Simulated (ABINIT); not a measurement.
Runs of ABINIT 10.8.3 (patched build) on ZrS. It takes space group Fm-3m (No. 225, cubic). The conventional cell has a = 5.250 Å, b = 5.250 Å, c = 5.250 Å, α = 90.00°, β = 90.00°, γ = 90.00°. Zr (site symmetry m-3m) has 6 S at 2.62 Å as nearest neighbours. S (site symmetry m-3m) is surrounded by 6 Zr at 2.62 Å. 

```tsv
task	level	potentials or basis	k mesh	dispersion computed by	mesh quality	gap on the mesh (eV)	pressure (GPa)	V0 of scaled cells (Å³/atom)	B0 (GPa)
band structure	BP86	JTH PAW PBE v2.0	9 × 9 × 9	-	not flagged	none	(a)	-	-
single point	LDA	JTH PAW LDA v2.0	7 × 7 × 7	-	not flagged	none	-9.2	-	-
single point	PBE	JTH PAW PBE v2.0	5 × 5 × 5	-	coarse	none	-2.4	-	-
equation of state	PBEsol	JTH PAW PBE v2.0	9 × 9 × 9	-	not flagged	-	-	17.23	147
equation of state	RPBE+D3	JTH PAW PBE v2.0	9 × 9 × 9	simple-dftd3 1.7.0	not flagged	-	-	(b)	134
```

Alike in all rows: no spin polarisation; cell as given; cutoff (eV) 544; smearing fermi-dirac 0.05 eV.

Estimate the missing entries.

(a) -0.8; (b) 17.60.

Caveats: some runs use coarse meshes; the PAW data sets were made with another functional, which shifts forces and pressure a little (some runs); pressures at fixed basis lie under the slope of the energies (some runs).

A k mesh can miss the band edges, and the runs leave out spin-orbit coupling on Zr.

A gap of «none» marks a metal or a gap under the smearing width.

Wall-clock times with 2 atoms in the input: PBE single point, 5 s; LDA single point, 6.9 s; BP86 band structure, 34 s; RPBE+D3 equation of state, 85 s; PBEsol equation of state, 1.8 min. They ran on one thread of AMD EPYC 9R14 (Zen 4) or Arm Neoverse V2. Launch command of the longest: `abinit run.abi > log 2>&1`. Each time covers all that its run computed. The hosts were shared with other jobs, which can slow a run.
